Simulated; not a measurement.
## Relaxing TaV₂

Theory: DFT PBE, scalar-relativistic, plane waves, PAW.

The start is a database structure of TaV₂, space group Fd-3m (No. 227).

Input of the last, converged step (default PAW datasets):

```yaml
crystal:
  lattice:
    - [0.0, 3.58, 3.58]
    - [3.58, 0.0, 3.58]
    - [3.58, 3.58, 0.0]
  atoms:
    - { symbol: Ta, position: [0.5, 0.5, 0.5] }
    - { symbol: Ta, position: [0.75, 0.75, 0.75] }
    - { symbol: V, position: [0.125, 0.125, 0.125], spin: 0.11 }
    - { symbol: V, position: [0.625, 0.125, 0.125], spin: 0.11 }
    - { symbol: V, position: [0.125, 0.125, 0.625], spin: 0.11 }
    - { symbol: V, position: [0.125, 0.625, 0.125], spin: 0.11 }
basis:
  ecutwfc: 420
kpoints:
  mp_grid: { grid: [10, 10, 10] }
hamiltonian:
  xc: pbe
scf:
  occupations: { method: gaussian, width: 0.1 }
output:
  forces: true
  stress: true
  eigenvalues: true
  populations: true
magnetization:
  spin_polarized: true
relax:
  adjacent_minimum: "off"
  f_tol: 0.01
  max_steps: 80
  cell: { stress_tol: 0.05 }
```

Launched as:

```bash
dft run input.yaml --threads 1 --pin off --max-ram 2560MiB --backend cpu --events-out ev --progress --plain --runs-dir out
```

Time: 2.1 min on 1 thread of Intel(R) Xeon(R) Platinum 8488C (Sapphire Rapids), with other jobs on the host, peak memory 0.65 GiB.

The program printed at the end:

```
SCF converged after 8 iterations
Magnetization:  0.0000 μB (39.0000 up, 39.0000 down)
Absolute magnetization: 0.0000 μB (∫|ρ↑−ρ↓|, with the PAW one-centre terms)
Spin contamination: 0.0000 ħ² per cell (⟨S²⟩ above its minimum at these occupations)
Per-site moments (μB) at R_I (Å): [(0.000000, 1.219804), (0.000000, 1.219804), (-0.000001, 1.040252), (-0.000001, 1.040252), (-0.000001, 1.040252), (-0.000001, 1.040252)]
Free energy (F): -31514.835688 eV
Harris-Foulkes:  -31514.835688 eV  (|F-HF|=3.64e-12)
Internal energy: -31514.779652 eV  (E = F + TS)
E sigma→0 (E₀):  -31514.807670 eV
Entropy (-TS):   -0.056036 eV (-9.339 meV/atom)
Fermi energy:    16.984179 eV
--- Per-component energies (eV) ---
  E_band       = -791.712652
  E_kinetic    = 2075.724660
  E_local      = -4970.235567  (includes V_loc(G=0)·N_el)
  E_nonlocal   = -155.317476
  E_hartree    = 2172.230446
  E_xc         = -958.848239
  E_vxc        = -1069.793336  (∫ρ·V_xc dr)
  E_paw        = -21243.558916  (= ΣΔE_a)
  E_vpaw       = -1016.553249  (= ΣTr[D̂ρ^β])
  E_aug_tail   = 0.001319  (compensation charges beyond the density's cutoff)
  E_ewald      = -8434.775880
  E_smearing   = -0.056036  (= −TS)
  E_closure    =  0.000000  (closes the sum)
  Σ components = -31514.835688   (vs F -31514.835688, Δ=0.00e0)
--- Forces (eV/Å), atoms counted from 1 ---
  atom   1  Ta     0.00000000     0.00000000     0.00000000
  atom   2  Ta     0.00000000     0.00000000     0.00000000
  atom   3  V      0.00000000     0.00000000     0.00000000
  atom   4  V      0.00000000     0.00000000     0.00000000
  atom   5  V      0.00000000     0.00000000     0.00000000
  atom   6  V      0.00000000     0.00000000     0.00000000
  max |Σ_I F_I| component: 1.73e-18 eV/Å
--- Stress (GPa, compression-positive) ---
       -0.028020       0.000000       0.000000
        0.000000      -0.028020       0.000000
        0.000000       0.000000      -0.028020
  P = ⅓ Tr σ = -0.0280 GPa (-0.280 kbar)
  k-point 0 ↑: bands = ["-50.0968", "-50.0594", "-46.4652", "-46.2328", "-46.2328", "-46.2328", "-21.0329", "-20.4970", "-20.4970", "-20.4970", "-20.3199", "-20.3199", "-19.8854", "-19.8854", "-19.8854", "-19.7341", "-19.7341", "-19.7341", "-16.6579", "-16.6579", "-16.6579", "-16.4375", "-16.4375", "-16.4375", "10.0900", "13.5121", "14.4699", "14.4699", "14.4699", "15.4328", "15.4328", "15.4328", "16.0945", "16.0945", "16.2341", "16.2341", "17.0917", "17.0917", "17.0917", "18.4062", "18.4062", "18.4062", "18.9174", "18.9174", "19.3996", "19.3996", "19.3996", "19.8859"]
  k-point 1 ↑: bands = ["-50.0961", "-50.0600", "-46.4611", "-46.2372", "-46.2328", "-46.2328", "-21.0137", "-20.4912", "-20.4880", "-20.4880", "-20.3163", "-20.3163", "-19.8956", "-19.8956", "-19.8854", "-19.7608", "-19.7377", "-19.7377", "-16.6582", "-16.6582", "-16.6540", "-16.4429", "-16.4367", "-16.4367", "10.2098", "13.5668", "14.4687", "14.4687", "14.5086", "15.2392", "15.4505", "15.4505", "16.1743", "16.1743", "16.2631", "16.2631", "16.9906", "17.0449", "17.0449", "18.4015", "18.4022", "18.4022", "18.8970", "18.8970", "19.3869", "19.4169", "19.4169", "19.4714"]
  k-point 2 ↑: bands = ["-50.0941", "-50.0619", "-46.4495", "-46.2494", "-46.2329", "-46.2329", "-20.9616", "-20.4713", "-20.4652", "-20.4652", "-20.3024", "-20.3024", "-19.9277", "-19.9277", "-19.8854", "-19.8376", "-19.7455", "-19.7455", "-16.6589", "-16.6589", "-16.6462", "-16.4544", "-16.4344", "-16.4344", "10.5589", "13.6803", "14.4772", "14.4772", "14.5769", "14.8370", "15.5269", "15.5269", "16.3067", "16.3067", "16.3445", "16.3445", "16.7276", "16.9643", "16.9643", "18.4032", "18.4032", "18.4035", "18.8007", "18.8007", "18.8489", "19.3539", "19.4803", "19.4803"]
  k-point 46 ↓: bands = ["-50.0778", "-50.0778", "-46.3507", "-46.3507", "-46.2330", "-46.2330", "-20.5606", "-20.5606", "-20.3290", "-20.3290", "-20.1739", "-20.1739", "-20.1605", "-20.1605", "-19.9887", "-19.9887", "-19.8279", "-19.8279", "-16.6844", "-16.6844", "-16.5467", "-16.5467", "-16.4133", "-16.4133", "13.3645", "13.3645", "13.8336", "13.8336", "15.4004", "15.4004", "15.6555", "15.6555", "16.0546", "16.0546", "16.2486", "16.2486", "16.7598", "16.7598", "16.9460", "16.9460", "17.5674", "17.5674", "18.6009", "18.6009", "19.5073", "19.5073", "19.8162", "19.8162"]
--- Relaxed structure (3 steps of the walk, 3 accepted, 1 SCFs on fresh bases) ---
  F+E_penalty+E_count = -31514.83568815 eV   max|allowed force component| = 3.855e-18 eV/Å   (the final SCF, on the basis selected at the relaxed cell)
  cell:  # Å, volume = 90.7234 Å³
    - [0.000000, 3.566398, 3.566398]
    - [3.566398, 0.000000, 3.566398]
    - [3.566398, 3.566398, 0.000000]
  atoms:
    - { symbol: Ta, position: [0.5, 0.5, 0.5] }
    - { symbol: Ta, position: [0.750000, 0.750000, 0.750000] }
    - { symbol: V, position: [0.125, 0.125, 0.125] }
    - { symbol: V, position: [0.625, 0.125, 0.125] }
    - { symbol: V, position: [0.125, 0.125, 0.625] }
    - { symbol: V, position: [0.125, 0.625, 0.125] }
--- Löwdin populations: 6 sites ---
  site symbol q [e]    m [muB]
     0     Ta     12.9381     0.0000
     1     Ta     12.9381     0.0000
     2      V     12.8396     0.0000
     3      V     12.8396     0.0000
     4      V     12.8396     0.0000
     5      V     12.8396     0.0000
  spilling = 0.009810 (of n_electrons = 78.000000)
```

Total energies depend on the potentials used, so only differences within one code and one set of settings carry meaning.

The result has space group Fd-3m (No. 227). Ta is coordinated by 12 V at 2.96 Å and 4 Ta at 3.09 Å; V is coordinated by 6 V at 2.52 Å and 6 Ta at 2.96 Å.

Against the elements it lies at -0.11 eV/atom. Formation energies are uncorrected and refer to the elements' standard structures at the same level.

The k mesh leaves about 4 meV/atom of noise in metals. Spin–orbit coupling is left out.

A structure relaxed within its symmetry needn't be a true minimum.